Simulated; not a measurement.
# NiHg: course of a relaxation

All numbers below come from an electronic-structure code, DFT PBEsol, scalar-relativistic, plane waves, PAW. Settings: 420 eV cutoff, 14×14×14 k-mesh, Gaussian smearing of 0.10 eV, no spin polarisation.

What was changed in ZnNi: Zn → Hg on all its sites, cell and atoms relaxed.

Spin–orbit coupling is left out, which can shift energies with elements as heavy as these.

Input:

```yaml
crystal:
  lattice:
    - [3.0746036332, 0.0, 0.0]
    - [0.0, 3.0746036332, 0.0]
    - [0.0, 0.0, 3.1187479583]
  atoms:
    - { symbol: Hg, position: [0.5, 0.5, 0.5] }
    - { symbol: Ni, position: [0.0, 0.0, 0.0] }
basis:
  ecutwfc: 420
kpoints:
  mp_grid: { grid: [14, 14, 14] }
hamiltonian:
  xc: pbesol
scf:
  occupations: { method: gaussian, width: 0.1 }
output:
  forces: true
  stress: true
  eigenvalues: true
relax:
  adjacent_minimum: "off"
  f_tol: 0.01
  max_steps: 60
  cell: { stress_tol: 0.1 }
```

F is the free energy. Steps run on the plane waves of an earlier cell, but the last one, and at times one on the way, on a freshly chosen basis, so a repeated geometry can differ a little in energy.

Steps:

| step | F − F(1) (eV) | largest force component (eV/Å) | V (Å³/atom) | P (GPa) |
| --- | --- | --- | --- | --- |
| 1 | 0.0000 | 0.000 | 14.741 | -0.04 |
| 2 | 0.0000 | 0.000 | 14.736 | 0.01 |
| 3 | -0.0001 | 0.000 | 14.723 | 0.14 |
| 4 | -0.0001 | 0.000 | 14.728 | 0.09 |
| 5 | -0.0001 | 0.000 | 14.728 | 0.09 |

Relaxed structure:

```cif
data_structure
_symmetry_space_group_name_H-M 'P 1'
_symmetry_Int_Tables_number 1
_cell_length_a 3.0888
_cell_length_b 3.0888
_cell_length_c 3.0874
_cell_angle_alpha 90.000
_cell_angle_beta 90.000
_cell_angle_gamma 90.000
_cell_volume 29.46
loop_
_atom_site_label
_atom_site_type_symbol
_atom_site_fract_x
_atom_site_fract_y
_atom_site_fract_z
_atom_site_occupancy
Hg1 Hg 0.50000 0.50000 0.50000 1
Ni1 Ni 0.00000 0.00000 0.00000 1
```

It takes space group Pm-3m (No. 221, cubic). The conventional cell has a = 3.088 Å, b = 3.088 Å, c = 3.088 Å, α = 90.00°, β = 90.00°, γ = 90.00°. Hg (site symmetry m-3m) has 8 Ni at 2.67 Å as nearest neighbours. Ni (site symmetry m-3m) is surrounded by 8 Hg at 2.67 Å.

The run converged. The run took of the order of 70 core-seconds.